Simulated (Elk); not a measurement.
## Compton profiles of ZrC (Fm-3m)

```
Zr C
1.0
     0.00000    2.36500    2.36500
     2.36500    0.00000    2.36500
     2.36500    2.36500    0.00000
Zr C
1 1
Cartesian
  2.3650 2.3650 2.3650
  0.0000 0.0000 0.0000
```

Level of theory, where no other is named: PBEsol, all-electron APW+lo in Elk 11.2.3 with local patches, scalar-relativistic. k mesh 10×10×10, Fermi-Dirac smearing of 0.027 eV, RKmax 7.5. Cell and positions are as listed in the database, not relaxed. This phase needn't be the one found at ambient conditions.

The momentum density of the 16 electrons in bands (cores left out) is summed up to 8 bohr⁻¹ and integrated over planes: J(p) = ∬ ρ(p) d²p⊥, in electrons a cell per bohr⁻¹, impulse approximation, no correlation correction.

What are the directional profiles (Cartesian directions)?

| p (bohr⁻¹) | J[100] | J[110] | J[111] |
| --- | --- | --- | --- |
| 0.00 | 7.238 | 7.041 | 6.972 |
| 0.25 | 7.010 | 6.913 | 6.877 |
| 0.50 | 6.376 | 6.198 | 6.288 |
| 0.75 | 4.721 | 5.068 | 5.101 |
| 1.00 | 3.213 | 3.488 | 3.496 |
| 1.25 | 2.365 | 2.084 | 1.987 |
| 1.50 | 1.212 | 1.201 | 1.228 |
| 1.75 | 0.718 | 0.724 | 0.768 |
| 2.00 | 0.462 | 0.504 | 0.484 |
| 2.25 | 0.317 | 0.338 | 0.322 |
| 2.50 | 0.253 | 0.225 | 0.227 |
| 2.75 | 0.190 | 0.173 | 0.174 |
| 3.00 | 0.141 | 0.147 | 0.144 |
| 3.25 | 0.123 | 0.127 | 0.126 |
| 3.50 | 0.115 | 0.112 | 0.113 |
| 3.75 | 0.105 | 0.100 | 0.100 |
| 4.00 | 0.090 | 0.090 | 0.090 |

How many electrons have |p| along the first direction under 4 bohr⁻¹?

Twice the area under J[100] is 15.49 (the cutoff trims the planes, and the coarse grid in p adds an error of a per cent or so) of 16; the rest lies at higher momentum, in the tails that orthogonality to the cores and any tightly bound shells give, or beyond the cutoff.

Known limits: the listed cell is idealised, measured hot or off later refinements; this read-out of Elk was held against a second program or published values on a few crystals only; anisotropy of a metal carries mesh noise.

Timing: the Elk run behind this (2 atoms in its input, one SCF iteration) took 83 s of wall time on one thread of Arm Neoverse N1. The command was `OMP_NUM_THREADS=1 elk`. The host was shared, so the time is rough.
